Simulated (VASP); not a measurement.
Crystal: HgTe.

```
Hg Te
1.0
     4.65544    0.00000    0.00000
    -2.32772    4.03173    0.00000
     0.00000    0.00000   10.42319
Hg Te
3 3
Direct
  0.68386 0.00000 0.33333
  0.00000 0.68386 0.66667
  0.31614 0.31614 0.00000
  0.51443 0.00000 0.83333
  0.00000 0.51443 0.16667
  0.48557 0.48557 0.50000
```

Measurements of this composition are mostly on another form, of space group No. 216.

- Program: VASP 6.6.1
- Task: single point
- Functional: PBE
- Potentials or basis: VASP PAW PBE potentials, release 64 (Hg, Te)
- Cutoff: 520 eV
- k mesh: 7 × 7 × 3
- Occupations: fermi-dirac, width 0.05 eV
- Spin: no spin polarisation

On this cell: pressure 1.2 GPa; largest force 0.179 eV/Å; band gap on the k mesh 0.66 eV, indirect (least direct gap 0.81 eV).

The same run follows on a disturbed copy (atoms moved at random, drawn with an rms of 0.05 Å):

```
Hg Te
1.0
     4.65544    0.00000    0.00000
    -2.32772    4.03173    0.00000
     0.00000    0.00000   10.42319
Hg Te
3 3
Direct
  0.68700 0.00299 0.33362
  0.98843 0.69060 0.66427
  0.30737 0.31724 0.00385
  0.51236 0.00080 0.83115
  0.00891 0.53338 0.16679
  0.48511 0.48381 0.49906
```

Problem. What changes?

Solution. The energy moves by +4.4 meV/atom; pressure 1.0 GPa; largest force 0.533 eV/Å; band gap on the k mesh 0.69 eV, indirect (least direct gap 0.82 eV).

Forces in eV/Å, atoms in the order of the input:
```
Hg  -0.057  0.181 -0.128
Hg   0.343  0.115  0.345
Hg   0.353 -0.128 -0.377
Te  -0.138  0.078  0.111
Te  -0.220 -0.049  0.248
Te  -0.281 -0.196 -0.198
```

Stress tensor (GPa, compression positive):
```
1.33 0.11 0.24
0.11 0.66 0.08
0.24 0.08 0.92
```

Caveats: spin-orbit coupling is left out, which moves the levels of the heavy elements; an odd mesh through Γ misses points on the zone boundary, where band edges often lie.

Of two timed runs behind this (PBE single point; inputs of 6 atoms), the shorter needed 74 s of wall time and the longer 4.3 min, on one MPI rank of Intel Xeon 6975P-C (Granite Rapids). Launch command: `mpirun -np 1 vasp_std > vasp.out`. The hosts were shared with other jobs, which can slow a run.
